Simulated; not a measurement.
**A plane-wave run on TaNO**

The input, for the program (plane waves, PAW):

```yaml
crystal:
  lattice:
    - [6.42046554, 1.9236874, 0.0]
    - [6.42046554, -1.9236874, 0.0]
    - [1.9901159, 0.0, -6.3454047]
  atoms:
    - { symbol: O, position: [0.1347, 0.1347, 0.7891] }
    - { symbol: O, position: [0.8653, 0.8653, 0.2109] }
    - { symbol: O, position: [0.3586, 0.3586, 0.5069] }
    - { symbol: O, position: [0.6414, 0.6414, 0.4931] }
    - { symbol: Ta, position: [0.6024, 0.6024, 0.7937] }
    - { symbol: Ta, position: [0.3976, 0.3976, 0.2063] }
    - { symbol: Ta, position: [0.311, 0.311, 0.8058] }
    - { symbol: Ta, position: [0.689, 0.689, 0.1942] }
    - { symbol: "N", position: [0.7586, 0.7586, 0.8525] }
    - { symbol: "N", position: [0.2414, 0.2414, 0.1475] }
    - { symbol: "N", position: [0.4458, 0.4458, 0.8628] }
    - { symbol: "N", position: [0.5542, 0.5542, 0.1372] }
  symmetry: { tolerance: 0.0003 }
kpoints:
  mp_grid: { grid: [6, 6, 3], shift: [0, 0, 0] }
  band_path:
    path:
      - [-0.27465031, -0.72534969, 0.0]
      - [-0.5, -0.5, 0.0]
      - [0.0, 0.0, 0.0]
      - [-0.5, -0.5, -0.5]
      - [-0.2604063, -0.7395937, -0.5]
    npoints: 13
magnetization:
  spin_polarized: false
scf:
  occupations: { method: fermi_dirac, width: 0.0376 }
  lower_state_search: "off"
  max_iter: 200
hamiltonian:
  pseudopotentials: { kind: paw }
  xc: r2scan
basis:
  ecutwfc: 500
  fft_grid_basis: typed
output:
  forces: true
  stress: true
  eigenvalues: true
  bader: true
  populations: true
  elf: true
  write_potential: true
  volumetric_format: npy
  dos:
    e_range: [-12, 8]
    de: 0.05
    projected: { site_lists: { "N": ["N"], O: [O], Ta: [Ta] } }
checkpoint:
  read: saved_state
```

The saved state is an earlier solution for the same cell, perhaps on another mesh. 

Excerpt of what it printed:

```
Pseudopotentials: kind: paw
Pseudopotential: O, paw, valence charge 6, recommended cutoff 500 eV (meta_gga), O.paw
Pseudopotential: Ta, paw, valence charge 13, recommended cutoff 500 eV (meta_gga), Ta.paw
Pseudopotential: N, paw, valence charge 5, recommended cutoff 500 eV (meta_gga), N.paw
Functional definition: r2SCAN
  exchange = r2scan_x(k0 = k0, k1 = k1, a1 = a1)
  correlation = r2scan_c
Crystal: 12 atoms, lattice volume = 156.744 Å³
Basis set: ecut = 500 eV, 3953 PW (Γ), exchange–correlation on 200×200×200 points (64 copies of the dense FFT grid, shifted against one another)
Bands: 60, of which v1, the nominal top of the filled ones, is band 48 counted from 1 (47 counted from 0)
Symmetry: 4 space group operations
Space group: C2/m (ITA 12), of the structure as read, at distance tolerance 1.6e-3 Å
k-points: 34 of 108
Initial density: read from a saved state, or passed on in memory by an earlier SCF of this step, an earlier step, the calling program or the single point that the run made first
Functional: x = r2scan, c = r2scan; τ floored in thin density (d = 2e-4 eV/Å³)
Free energy (F): -43605.9656 eV
Harris-Foulkes:  -43605.9656 eV  (|F-HF|=1.77e-8)
Internal energy: -43605.9656 eV  (E = F + TS)
E sigma→0 (E₀):  -43605.9656 eV
Fermi energy:    10.6821 eV
--- Per-component energies (eV) ---
  E_band       = -914.8946
  E_kinetic    = 2699.4561
  E_local      = -6752.7393  (includes V_loc(G=0)·N_el)
  E_nonlocal   = 431.1986
  E_hartree    = 2488.2827
  E_xc         = -1350.9563
  E_vxc        = -1649.0517  (∫ρ·V_xc dr)
  E_paw        = -34850.0711  (= ΣΔE_a)
  E_vpaw       = -711.2848  (= ΣTr[D̂ρ^β])
  E_aug_tail   = 0.0045  (compensation charges beyond the density's cutoff)
  E_vtau       = 90.9536  (kinetic-family band-sum trace: ∫τ·v_τ [+ j·A + Jᵃ·Aᵃ] dr)
  E_ewald      = -6267.8697
  E_core_change = -3.2711  (= ΣΔE_core)
  E_smearing   =  0.0000  (= −TS)
--- Forces (eV/Å), atoms counted from 1 ---
  atom   1  O     -0.0940     0.0000    -0.0479
  atom   2  O      0.0940     0.0000     0.0479
  atom   3  O      0.0632     0.0000     0.1306
  atom   4  O     -0.0632     0.0000    -0.1306
  atom   5  Ta     0.3094     0.0000     0.4941
  atom   6  Ta    -0.3094     0.0000    -0.4941
  atom   7  Ta    -0.5899     0.0000     0.3033
  atom   8  Ta     0.5899     0.0000    -0.3033
  atom   9  N      0.2552     0.0000     0.0300
  atom  10  N     -0.2552     0.0000    -0.0300
  atom  11  N      0.0503     0.0000    -0.1115
  atom  12  N     -0.0503     0.0000     0.1115
--- Stress (GPa, compression-positive) ---
       11.2641       0.0000      -0.4301
        0.0000       4.8742       0.0000
       -0.4301       0.0000       7.0786
  P = ⅓ Tr σ = 7.7390 GPa (77.390 kbar)
--- Löwdin populations: 12 sites ---
  site symbol       q [e]
     0      O      6.7190
     1      O      6.7190
     2      O      6.6568
     3      O      6.6568
     4     Ta     11.3085
     5     Ta     11.3085
     6     Ta     11.4317
     7     Ta     11.4317
     8      N      5.8807
     9      N      5.8807
    10      N      5.7868
    11      N      5.7868
  spilling = 0.0045 (of n_electrons = 96.0000)
--- Bader charges: 12 sites ---
  site symbol  charge [e]  shift [e]
     0      O     -1.2800     0.0020
     1      O     -1.2801     0.0020
     2      O     -1.2052     0.0036
     3      O     -1.2052     0.0036
     4     Ta      2.9155     0.0061
     5     Ta      2.9155     0.0061
     6     Ta      2.7977     0.0061
     7     Ta      2.7976     0.0061
     8      N     -1.6668     0.0020
     9      N     -1.6668     0.0020
    10      N     -1.5610     0.0047
    11      N     -1.5610     0.0047
```

Origin: a database entry at a rescaled volume.

Timing: the run behind this (12 atoms in its input) took 2.6 min on one thread (processor not recorded). The program was a development build.
